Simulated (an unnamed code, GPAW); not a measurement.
Given: the input of a run of the unnamed code on Li2S. Atoms were shifted at random by some hundredths of an Å from the given cell, which wasn't relaxed again for these runs.

Contents of input.yaml:

```yaml
crystal:
  lattice:
    - [0.0, 2.8445, 2.8445]
    - [2.8445, 0.0, 2.8445]
    - [2.8445, 2.8445, 0.0]
  atoms:
    - { symbol: S, position: [0.000306, -0.00402, 0.015719] }
    - { symbol: Li, position: [0.737352, 0.74867, 0.749246] }
    - { symbol: Li, position: [0.248476, 0.258259, 0.244794] }
kpoints:
  mp_grid: { grid: [8, 8, 8] }
scf:
  occupations: { method: fermi_dirac, width: 0.05 }
hamiltonian:
  xc: pbesol
  pseudopotentials: { kind: all_electron, lapw: { basis_error: 0.001 } }
output:
  forces: true
  stress: true
  eigenvalues: true
  populations: true
```

Potentials or basis: all-electron LAPW, scalar-relativistic.

Run with:

```sh
$ dft run input.yaml --threads 2 --pin off --max-ram 8192MiB --backend cpu --events-out ev --progress --plain --runs-dir out
```

Task: Set up the same calculation for GPAW 26.7.0 (ASE script). Potentials or basis there: PAW data sets generated for this functional, cutoff 800 eV.

Result: As run (cutoffs and basis follow the program's own potentials, and thresholds, step limits or extra output files can differ):

run.py

```python
from ase import Atoms
from ase.dft.bandgap import bandgap
from ase.io import write
from ase.units import GPa
from gpaw import GPAW, PW, setup_paths

setup_paths.insert(0, '.')

atoms = Atoms(['S', 'Li', 'Li'],
              cell=[[0.0, 2.8445, 2.8445],
                    [2.8445, 0.0, 2.8445],
                    [2.8445, 2.8445, 0.0]],
              scaled_positions=[[0.000306, -0.00402, 0.015719],
                                [0.737352, 0.74867, 0.749246],
                                [0.248476, 0.258259, 0.244794]],
              pbc=True)

calc = GPAW(mode=PW(800),
            xc='PBEsol',
            kpts={'size': (8, 8, 8), 'gamma': True},
            occupations={'name': 'fermi-dirac', 'width': 0.05},
            nbands=12,
            convergence={'density': 1e-05, 'energy': 1e-05},
            maxiter=150,
            txt='gpaw.txt')
atoms.calc = calc
energy = atoms.get_potential_energy()
forces = atoms.get_forces()
stress = atoms.get_stress()
calc.write('gs.gpw')
write('result.traj', atoms)
print(f'Energy: {energy:.6f} eV')
print('Forces (eV/A):')
print(forces.round(4))
print('Stress (GPa):', (stress / GPa).round(3))
print('Fermi level:', round(calc.get_fermi_level(), 4), 'eV')
print(f'Gap: {bandgap(calc)[0]:.4f} eV, direct: {bandgap(calc, direct=True)[0]:.4f} eV')
```

Potentials or basis: PAW data sets generated in the run's folder for this functional, pw.

Run with:

```console
$ gpaw-setup -f PBEsol Li S
$ OMP_NUM_THREADS=1 python run.py
```

Both were run:

|  | unnamed code | GPAW |
| --- | --- | --- |
| Pressure | -0.6 GPa | -0.4 GPa |
| Largest force | 0.282 eV/Å | 0.288 eV/Å |

Where the unnamed code's input types no cutoff or centring, it takes its own default and a Γ-centred mesh.

Pressure is positive in compression.

Wall times with 3 atoms in the input: PBEsol single point in the unnamed code, 6.6 s on 2 threads of AMD EPYC 9R45 (Zen 5). Each time covers all that its run computed. The hosts were shared, so the times are rough. The unnamed code was a development build.
